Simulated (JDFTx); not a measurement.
The system is ThAs.

```
Th As
1.0
     0.00000    2.98600    2.98600
     2.98600    0.00000    2.98600
     2.98600    2.98600    0.00000
Th As
1 1
Direct
  0.00000 0.00000 0.00000
  0.50000 0.50000 0.50000
```

```yaml
Program: JDFTx 1.7.0 (patched build)
Task: single point
Functional: PBE
Potentials_or_basis: unnamed-code-NC-SR-PBE (Th) + PseudoDojo-SR-PBE-0.5-standard (As)
Cutoff: 1143 eV
Density_cutoff: 9143 eV
k_mesh: 8 × 8 × 8
Occupations: fermi-dirac, width 0.05 eV
Spin: no spin polarisation
```

On this cell: pressure 2.2 GPa; largest force zero by symmetry; band gap on the k mesh none (metal or under the smearing width).

The same run follows on a disturbed copy (atoms moved at random, drawn with an rms of 0.05 Å):

```
CELL_PARAMETERS angstrom
0.00000 2.98600 2.98600
2.98600 0.00000 2.98600
2.98600 2.98600 0.00000
ATOMIC_POSITIONS crystal
Th 0.00884 0.98963 0.01321
As 0.49959 0.51753 0.48980
```

What changes?

The energy (extrapolated to zero smearing) moves by +25.6 meV/atom; pressure 2.6 GPa; largest force 0.904 eV/Å; band gap on the k mesh none (metal or under the smearing width).

Forces on the atoms (eV/Å):
```
Th   0.105 -0.782  0.439
As  -0.105  0.782 -0.439
```

Stress tensor (GPa, compression positive):
```
 2.20  0.04 -0.02
 0.04  3.11  0.18
-0.02  0.18  2.48
```

Caveats: spin-orbit coupling is left out, which moves the levels of the heavy elements.

Cost: of two timed runs behind this (PBE single point; inputs of 2 atoms), the shorter took 2.9 min of wall time and the longer 24 min, on one thread of AMD EPYC 9R14 (Zen 4). Launch command: `jdftx -c 1 -i ThAs.in -o ThAs.out`. The hosts were shared, so the times are rough.
